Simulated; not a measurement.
# MgCr2O4: the cost of one run

Computed with an electronic-structure code (DFT PBE, PAW, plane waves, scalar-relativistic, unless a step's input says otherwise).

## Step 1: The system as given

Symmetry: Fd-3m, No. 227, cubic system. Conventional cell: a = 8.334 Å, b = 8.334 Å, c = 8.334 Å, α = 90.00°, β = 90.00°, γ = 90.00°. Mg (site symmetry -43m) has 4 O at 1.97 Å as nearest neighbours. Cr (site symmetry -3m) has 6 O at 1.99 Å as nearest neighbours. O (site symmetry 3m) is surrounded by 1 Mg at 1.97 Å and 3 Cr at 1.99 Å.

Coordinates:

```cif
data_structure
_symmetry_space_group_name_H-M 'Fd-3m:1'
_symmetry_Int_Tables_number 227
_cell_length_a 8.3339
_cell_length_b 8.3339
_cell_length_c 8.3339
_cell_angle_alpha 90.000
_cell_angle_beta 90.000
_cell_angle_gamma 90.000
_cell_volume 578.82
loop_
_atom_site_label
_atom_site_type_symbol
_atom_site_symmetry_multiplicity
_atom_site_Wyckoff_symbol
_atom_site_fract_x
_atom_site_fract_y
_atom_site_fract_z
_atom_site_occupancy
Mg1 Mg 8 a 0.25000 0.25000 0.25000 1
Cr1 Cr 16 d 0.12500 0.62500 0.12500 1
O1 O 32 e 0.38680 0.38680 0.38680 1
```

Labels such as O14 number the atoms in the order of the input file.

The first starts: parallel moments, plain SCF; opposed moments +---, plain SCF; no spin polarisation; spin on, no moments given (the program may seed its own), plain SCF; opposed moments +-++, plain SCF. Further starts follow from what these give.

“Plain SCF” means no search for lower states. 

The total moment includes the space between the atomic spheres.

## Step 2: Parallel moments, plain SCF

File input.yaml:

```yaml
crystal:
  lattice:
    - [0.0, 4.16695, 4.16695]
    - [4.16695, 0.0, 4.16695]
    - [4.16695, 4.16695, 0.0]
  atoms:
    - { symbol: Mg, position: [0.75, 0.75, 0.75] }
    - { symbol: Mg, position: [0.5, 0.5, 0.5] }
    - { symbol: Cr, position: [0.125, 0.125, 0.125], spin: 3.0 }
    - { symbol: Cr, position: [0.625, 0.125, 0.125], spin: 3.0 }
    - { symbol: Cr, position: [0.125, 0.125, 0.625], spin: 3.0 }
    - { symbol: Cr, position: [0.125, 0.625, 0.125], spin: 3.0 }
    - { symbol: O, position: [0.8868, 0.8868, 0.8868] }
    - { symbol: O, position: [0.9104, 0.3632, 0.3632] }
    - { symbol: O, position: [0.8868, 0.8868, 0.3396] }
    - { symbol: O, position: [0.3632, 0.9104, 0.3632] }
    - { symbol: O, position: [0.3396, 0.8868, 0.8868] }
    - { symbol: O, position: [0.3632, 0.3632, 0.3632] }
    - { symbol: O, position: [0.8868, 0.3396, 0.8868] }
    - { symbol: O, position: [0.3632, 0.3632, 0.9104] }
magnetization:
  spin_polarized: true
hamiltonian:
  xc: pbe
  pseudopotentials: { kind: paw }
basis:
  ecutwfc: 420
kpoints:
  mp_grid: { grid: [3, 3, 3] }
scf:
  occupations: { method: gaussian, width: 0.05 }
  lower_state_search: "off"
output:
  forces: true
  stress: true
  write_density: true
  write_potential: true
  elf: true
  volumetric_format: npy
```

On the command line:

```bash
dft run input.yaml --threads 4 --pin off --max-ram 9216MiB --backend cpu --events-out ev --progress --plain --runs-dir out
```

**Question.** How long does this run take on 4 threads of Arm Neoverse V2, shared host, and how much memory does it need?

About 3 s, with a peak of 0.59 GiB.
